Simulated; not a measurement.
# H₂ on a Al(101) slab cut from the P6_3/mmc phase: a line through a two-coordinate scan, part 2 of 2

How does the energy of H₂ on a Al(101) slab cut from the P6_3/mmc phase (18 atoms of substrate and one adsorbate in a 2 × 1 cell) vary with distance H19-H20, at height of the H2 axis above the plane of Al17 = 0.45 Å?

DFT PBE, scalar-relativistic, plane waves, PAW. Earlier steps stand in the parts before.

### Step 7. Point (1.495 Å, 0.45 Å)

The input, input.yaml:

```yaml
crystal:
  lattice:
    - [5.7070863106, 0.0, 0.0]
    - [-1.4267715776, 9.701484238, 0.0]
    - [0.0, 0.0, 22.7903703519]
  atoms:
    - { symbol: Al, position: [0.2662216041, 0.0648864163, 0.1755127248] }
    - { symbol: Al, position: [0.7662216041, 0.0648864163, 0.1755127248] }
    - { symbol: Al, position: [0.3354806058, 0.3419224231, 0.2192029854] }
    - { symbol: Al, position: [0.8354806058, 0.3419224231, 0.2192029854] }
    - { symbol: Al, position: [0.1493324061, 0.5973296244, 0.2279410375] }
    - { symbol: Al, position: [0.6493324061, 0.5973296244, 0.2279410375] }
    - { symbol: Al, position: [0.4631842064, 0.8527368258, 0.2366790896] }
    - { symbol: Al, position: [0.9631842065, 0.8527368258, 0.2366790896] }
    - { symbol: Al, position: [0.0319772093, 0.1277109169, 0.2808262502] }
    - { symbol: Al, position: [0.5319772093, 0.1277109169, 0.2808262502] }
    - { symbol: Al, position: [0.0997917601, 0.4042231294, 0.3301071124] }
    - { symbol: Al, position: [0.5997917601, 0.4042231294, 0.3301071124] }
    - { symbol: Al, position: [0.4144000537, 0.6596656514, 0.3369822081] }
    - { symbol: Al, position: [0.9144000537, 0.6596656514, 0.3369822081] }
    - { symbol: Al, position: [0.2263076916, 0.9110819252, 0.344925913] }
    - { symbol: Al, position: [0.7263076916, 0.9110819252, 0.344925913] }
    - { symbol: Al, position: [0.2962427243, 0.1814072004, 0.3857054631] }
    - { symbol: Al, position: [0.7962427243, 0.1814072004, 0.3857054631] }
    - { symbol: H, position: [0.60626438, 0.3484020156, 0.4054506447] }
    - { symbol: H, position: [0.60626438, 0.5008622017, 0.4054506447] }
basis:
  ecutwfc: 420
kpoints:
  mp_grid: { grid: [5, 3, 1] }
hamiltonian:
  xc: pbe
  pseudopotentials: { kind: paw, paw: { folder: soft_1 } }
scf:
  occupations: { method: gaussian, width: 0.1 }
output:
  forces: true
  eigenvalues: true
efield:
  axis: 3
  dipole_correction: true
  ramp_width: 0.04
```

Run with:

```bash
dft run input.yaml --threads 1 --pin off --max-ram 3072MiB --backend cpu --events-out ev --progress --plain --runs-dir out
```

What it wrote, cut to the lines that bear on the results:

```text
[...]
SCF converged after 10 iterations
Free energy (F): -9699.058162 eV
[...]
E sigma→0 (E₀):  -9699.030184 eV
Entropy (-TS):   -0.055958 eV (-2.798 meV/atom)
Fermi energy:    -1.260885 eV
Dipole field:    D = -0.002862 V/Å  (p = -0.019957 e·Å, saw-weighted, corrected)
Work function:   Φ+ = 4.2592 eV   Φ− = 4.1939 eV
Levels:          The Fermi level and band energies are counted from a zero that moves with the ramp; work functions are not
[...]
--- Forces (eV/Å), atoms counted from 1 ---
  atom   1  Al    -0.09964704     0.10696288     0.03851996
  atom   2  Al     0.10209885     0.23392619    -0.00524056
  atom   3  Al    -0.12591199     0.01318978    -0.01017173
  atom   4  Al     0.12673501     0.03080777    -0.06317403
  atom   5  Al    -0.02259165    -0.07609313    -0.03633378
  atom   6  Al     0.04560198    -0.10262911     0.22813556
  atom   7  Al    -0.09119834    -0.03001144    -0.11268261
  atom   8  Al     0.05165875    -0.06504685    -0.15295024
[...]
--- Band table (eV; the first three rows and the last of 8) ---
[...]
```

Run time: 75 s. Hardware: 1 thread of Arm Neoverse V1, shared host; peak memory 1.1 GiB.

This gives work function 4.26 eV (top face), 4.19 eV (bottom face); dipole along +c -0.020 e·Å per cell.

### Step 8. The run at (1.849 Å, 0.45 Å)

input.yaml: that of step 7 with these lines changed.

```diff
@@ -24,4 +24,4 @@
     - { symbol: Al, position: [0.7962427243, 0.1814072004, 0.3857054631] }
-    - { symbol: H, position: [0.60626438, 0.3484020156, 0.4054506447] }
-    - { symbol: H, position: [0.60626438, 0.5008622017, 0.4054506447] }
+    - { symbol: H, position: [0.60626438, 0.3303515454, 0.4054506447] }
+    - { symbol: H, position: [0.60626438, 0.5189126719, 0.4054506447] }
 basis:
```

Run with:

```bash
dft run input.yaml --threads 1 --pin off --max-ram 3072MiB --backend cpu --events-out ev --progress --plain --runs-dir out
```

What it wrote, cut to the lines that bear on the results:

```text
Warning: RAYON_NUM_THREADS=1 ignored (pool sized by the plan → 1); use --threads N
[...]
[... 4 set-up lines as earlier in the session ...]
[...]
Crystal: 20 atoms, lattice volume = 1261.839 Å³
Basis set: ecut = 420 eV, 24709 PW (Γ), exchange–correlation on 80×144×320 points (8 copies of the dense FFT grid, shifted against one another)
Bands: 48, of which v1, the nominal top of the filled ones, is band 28 counted from 1 (27 counted from 0)
[... 2 set-up lines as earlier in the session ...]
k-points: 8 of 15 (time reversal used)
[...]
SCF converged after 9 iterations
Free energy (F): -9699.123265 eV
[...]
E sigma→0 (E₀):  -9699.096912 eV
Entropy (-TS):   -0.052706 eV (-2.635 meV/atom)
Fermi energy:    -1.277783 eV
Dipole field:    D = -0.005310 V/Å  (p = -0.037025 e·Å, saw-weighted, corrected)
Work function:   Φ+ = 4.3071 eV   Φ− = 4.1861 eV
Levels:          The Fermi level and band energies are counted from a zero that moves with the ramp; work functions are not
[...]
--- Forces (eV/Å), atoms counted from 1 ---
  atom   1  Al    -0.09638824     0.08080630     0.03433833
  atom   2  Al     0.10294081     0.25063987     0.01019286
  atom   3  Al    -0.16403179     0.03568426     0.00436592
  atom   4  Al     0.15495464     0.03587386    -0.07714662
  atom   5  Al    -0.01241216    -0.07189219    -0.04638968
  atom   6  Al     0.03355720    -0.10330208     0.27443994
  atom   7  Al    -0.11640449    -0.02244354    -0.09722223
  atom   8  Al     0.07151416    -0.04837443    -0.16693456
[...]
--- Band table (eV; the first three rows and the last of 8) ---
[...]
```

Run time: 75 s. Hardware: 1 thread of Arm Neoverse V1, shared host; peak memory 1.1 GiB.

From the log: work function 4.31 eV (top face), 4.19 eV (bottom face); dipole along +c -0.037 e·Å per cell.

### Step 9. The run at (2.235 Å, 0.45 Å)

input.yaml: that of step 8 with these lines changed.

```diff
@@ -24,4 +24,4 @@
     - { symbol: Al, position: [0.7962427243, 0.1814072004, 0.3857054631] }
-    - { symbol: H, position: [0.60626438, 0.3303515454, 0.4054506447] }
-    - { symbol: H, position: [0.60626438, 0.5189126719, 0.4054506447] }
+    - { symbol: H, position: [0.60626438, 0.3106693943, 0.4054506447] }
+    - { symbol: H, position: [0.60626438, 0.538594823, 0.4054506447] }
 basis:
```

Run with:

```bash
dft run input.yaml --threads 1 --pin off --max-ram 3072MiB --backend cpu --events-out ev --progress --plain --runs-dir out
```

What it wrote, cut to the lines that bear on the results:

```text
[...]
SCF converged after 9 iterations
Free energy (F): -9699.237587 eV
[...]
E sigma→0 (E₀):  -9699.213154 eV
Entropy (-TS):   -0.048866 eV (-2.443 meV/atom)
Fermi energy:    -1.282636 eV
Dipole field:    D = -0.005642 V/Å  (p = -0.039345 e·Å, saw-weighted, corrected)
Work function:   Φ+ = 4.3170 eV   Φ− = 4.1884 eV
Levels:          The Fermi level and band energies are counted from a zero that moves with the ramp; work functions are not
[...]
--- Forces (eV/Å), atoms counted from 1 ---
  atom   1  Al    -0.09843726     0.07297573     0.02557639
  atom   2  Al     0.10820080     0.25854859     0.01427601
  atom   3  Al    -0.19022593     0.03748143    -0.00535546
  atom   4  Al     0.17755751     0.02676554    -0.09411476
  atom   5  Al    -0.00885036    -0.07718246    -0.04884807
  atom   6  Al     0.02550399    -0.09164634     0.30883801
  atom   7  Al    -0.13185735    -0.01061190    -0.08614369
  atom   8  Al     0.08904706    -0.04735952    -0.17108405
[...]
--- Band table (eV; the first three rows and the last of 8) ---
[...]
```

It took 72 s on 1 thread of Arm Neoverse V1, shared host; peak memory 1.1 GiB.

From the log: work function 4.32 eV (top face), 4.19 eV (bottom face); dipole along +c -0.039 e·Å per cell.

### Step 10. The run at (2.650 Å, 0.45 Å)

input.yaml: that of step 9 with these lines changed.

```diff
@@ -24,4 +24,4 @@
     - { symbol: Al, position: [0.7962427243, 0.1814072004, 0.3857054631] }
-    - { symbol: H, position: [0.60626438, 0.3106693943, 0.4054506447] }
-    - { symbol: H, position: [0.60626438, 0.538594823, 0.4054506447] }
+    - { symbol: H, position: [0.60626438, 0.2895085324, 0.4054506447] }
+    - { symbol: H, position: [0.60626438, 0.5597556849, 0.4054506447] }
 basis:
```

Run with:

```bash
dft run input.yaml --threads 1 --pin off --max-ram 3072MiB --backend cpu --events-out ev --progress --plain --runs-dir out
```

What it wrote, cut to the lines that bear on the results:

```text
Warning: RAYON_NUM_THREADS=1 ignored (pool sized by the plan → 1); use --threads N
[...]
[... 4 set-up lines as earlier in the session ...]
[...]
Crystal: 20 atoms, lattice volume = 1261.839 Å³
Basis set: ecut = 420 eV, 24709 PW (Γ), exchange–correlation on 80×144×320 points (8 copies of the dense FFT grid, shifted against one another)
Bands: 48, of which v1, the nominal top of the filled ones, is band 28 counted from 1 (27 counted from 0)
[... 2 set-up lines as earlier in the session ...]
k-points: 8 of 15 (time reversal used)
[...]
SCF converged after 9 iterations
Free energy (F): -9699.271018 eV
[...]
E sigma→0 (E₀):  -9699.247275 eV
Entropy (-TS):   -0.047485 eV (-2.374 meV/atom)
Fermi energy:    -1.280383 eV
Dipole field:    D = -0.004700 V/Å  (p = -0.032776 e·Å, saw-weighted, corrected)
Work function:   Φ+ = 4.3021 eV   Φ− = 4.1950 eV
Levels:          The Fermi level and band energies are counted from a zero that moves with the ramp; work functions are not
[...]
--- Forces (eV/Å), atoms counted from 1 ---
  atom   1  Al    -0.10666735     0.07916869     0.02287387
  atom   2  Al     0.12372768     0.26487388     0.01524058
  atom   3  Al    -0.19570064     0.02565476    -0.02598231
  atom   4  Al     0.18496644     0.01725255    -0.11354185
  atom   5  Al    -0.01269744    -0.08476340    -0.04578882
  atom   6  Al     0.02373619    -0.07674183     0.32714951
  atom   7  Al    -0.14627800    -0.00085520    -0.07742277
  atom   8  Al     0.10477312    -0.05125432    -0.16277486
[...]
--- Band table (eV; the first three rows and the last of 8) ---
[...]
```

Wall time 70 s (1 thread of Arm Neoverse V1, shared host); peak memory 1.1 GiB.

From the log: work function 4.30 eV (top face), 4.19 eV (bottom face); dipole along +c -0.033 e·Å per cell.

### Step 11. A run with other settings

input.yaml: that of step 10 with these lines changed.

```diff
@@ -35,2 +35,3 @@
   occupations: { method: gaussian, width: 0.1 }
+  max_iter: 100
 output:
@@ -42 +43,2 @@
   ramp_width: 0.04
+total_charge: 10
```

Run with:

```bash
dft run input.yaml --threads 1 --pin off --max-ram 3072MiB --backend cpu --events-out ev --progress --plain --runs-dir out
```

What it wrote:

```text
Error: efield: with total_charge ≠ 0 without external_charges — the saw-weighted dipole of a charged cell depends on the ramp position (the isolated-slab reference a dipole correction restores does not exist for a charged slab), so the field energy is ill-defined under the jellium convention; neutralise the cell or drop the efield: block, which crystal.periodic lets a charged slab do
```

It took 0.03 s on 1 thread of Arm Neoverse V1, shared host; peak memory 0.032 GiB.

### Step 12. What went wrong

The run ended at the input check. It says: «efield: with total_charge ≠ 0 without external_charges — the saw-weighted dipole of a charged cell depends on the ramp position (the isolated-slab reference a dipole correction restores does not exist for a charged slab) ...»

The suspect setting: total_charge is 10. With this charge the calculation describes a differently charged system.

Remedy: delete total_charge (the default then holds).

### Step 13. The line in numbers

This closing draws on all 2 parts.

```
distance H19-H20 (Å)  step  energy (eV)  slope (eV per Å)  work function of the top face (eV)  dipole moment (e·Å)
               0.650     3         0.36              −6.0                                4.00                0.060
               0.750     4         0.00              −1.7                                4.02                0.053
               0.919     5         0.00               1.0                                4.07                0.039
               1.181     6         0.32               1.0                                4.17                0.010
               1.495     7         0.48               0.1                                4.26               −0.020
               1.849     8         0.42              −0.3                                4.31               −0.037
               2.235     9         0.30              −0.2                                4.32               −0.039
               2.650    10         0.27               0.1                                4.30               −0.033
```

Energies count from the lowest point of the line. Slopes come from the forces (and the stress, where the cell changes), not from differences of energies.

```tsv
run	outcome
step 11, run with total_charge 10 (against step 10)	refused
```

**Reading.** Of the points computed the energy is lowest at 0.750 Å. Energies and slopes round the minimum, fitted together, put the minimum at 0.8242 Å, with a curvature of about 16 eV per Å². The highest point computed, at 1.495 Å, lies 0.48 eV above the lowest. This is one cut through a surface in two coordinates; the map's lowest point lies off it. The runs have no spin polarisation; an open-shell atom or a torn bond's fragment regains its moment more than about 2.3 Å from its partners, so points where that holds lie too high, by up to some tenths of an eV; an intact closed-shell molecule is not affected.
